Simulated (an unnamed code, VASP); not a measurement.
Two plane-wave programs on Cu3SbS4

INCAR

```
PREC = Accurate
ENCUT = 600
EDIFF = 1E-6
ISMEAR = -1
SIGMA = 0.05
LREAL = F
LASPH = T
NELM = 60
ALGO = Normal
ISIF = 3
LWAVE = F
LCHARG = F
GGA = RP
IBRION = 2
NSW = 60
EDIFFG = -0.005
```

File KPOINTS:

```
Automatic mesh
0
Gamma
  5 5 5
```

The input POSCAR:

```
Cu3SbS4
1.0
   -2.6955500000      2.6955500000      5.3816500000
    2.6955500000     -2.6955500000      5.3816500000
    2.6955500000      2.6955500000     -5.3816500000
Sb Cu S
1 3 4
Direct
    0.0000000000      0.0000000000      0.0000000000
    0.5000000000      0.5000000000      0.0000000000
    0.7500000000      0.2500000000      0.5000000000
    0.2500000000      0.7500000000      0.5000000000
    0.8746900000      0.3831500000      0.0000000000
    0.1253100000      0.1253100000      0.5084600000
    0.3831500000      0.8746900000      0.0000000000
    0.6168500000      0.6168500000      0.4915400000
```

Contents of input.yaml:

```yaml
crystal:
  lattice:
    - [-2.69555, 2.69555, 5.38165]
    - [2.69555, -2.69555, 5.38165]
    - [2.69555, 2.69555, -5.38165]
  atoms:
    - { symbol: Sb, position: [0.0, 0.0, 0.0] }
    - { symbol: Cu, position: [0.5, 0.5, 0.0] }
    - { symbol: Cu, position: [0.75, 0.25, 0.5] }
    - { symbol: Cu, position: [0.25, 0.75, 0.5] }
    - { symbol: S, position: [0.87469, 0.38315, 0.0] }
    - { symbol: S, position: [0.12531, 0.12531, 0.50846] }
    - { symbol: S, position: [0.38315, 0.87469, 0.0] }
    - { symbol: S, position: [0.61685, 0.61685, 0.49154] }
hamiltonian:
  xc: rpbe
  pseudopotentials: { kind: paw }
kpoints:
  mp_grid: { grid: [5, 5, 5] }
scf:
  occupations: { method: fermi_dirac, width: 0.05 }
output:
  forces: true
  stress: true
  eigenvalues: true
  write_density: true
  write_potential: true
  elf: true
  volumetric_format: npy
relax:
  f_tol: 0.01
  max_steps: 40
  cell: { stress_tol: 0.05 }
```

Alike in both runs: task relaxation of cell and atoms; functional RPBE; k mesh 5 × 5 × 5; occupations fermi-dirac, width 0.05 eV; no spin polarisation.

```csv
,VASP,unnamed code
version,VASP 6.6.1,unnamed code
potentials or method,"VASP PAW PBE potentials, release 64 (Sb, Cu, S)",unnamed-code PAW
plane-wave cutoff (eV),600,420
valence electrons in the cell,62,96
```

|  | VASP | unnamed code | unnamed code less VASP |
| --- | --- | --- | --- |
| gap on the k mesh at the Fermi level, each at its own relaxed structure (eV) | none | none | - |
| relaxed volume (Å³/atom) | 20.79 | 20.79 | 0.000 |
| relaxed cell length with the largest relative difference (Å) | 6.732 | 6.730 | -0.0018 |
| energy change over the relaxation (meV/atom) | -28 | -30 | -1.8 |

A gap of «none» marks a metal or a gap that the smearing closes. The two sets of potentials don't hold the same shells in valence.

Caveats: the run has no spin polarisation; the PAW data sets were made with another functional, which shifts forces and pressure a little (VASP); the plane-wave basis is chosen anew once the cell has moved, so the energies of steps on either side of that aren't comparable (unnamed code); the PAW data sets come from PBE, with cores solved anew for the run's functional, which leaves a small shift of forces and pressure (unnamed code). Spin-orbit coupling is left out, which matters for the levels of Sb. Zero-point motion and thermal expansion aren't in these numbers.

Run times:

|  | VASP | unnamed code |
| --- | --- | --- |
| wall time | not given | 38 s |
| run on | 1 core | 4 threads |
| processor | AMD EPYC 9R45 (Zen 5) | Arm Neoverse V1 |
| launch command | `mpirun -np 1 vasp_std > vasp.out` | `dft run input.yaml --threads 4 --pin off --max-ram 11264MiB --backend cpu --events-out ev --progress --plain --runs-dir out` |

Each run was timed once on a shared host, so it is rough. The unnamed code's time covers its whole relaxation, of 6 steps. The unnamed code was a development build. These times show the scale of the cost.
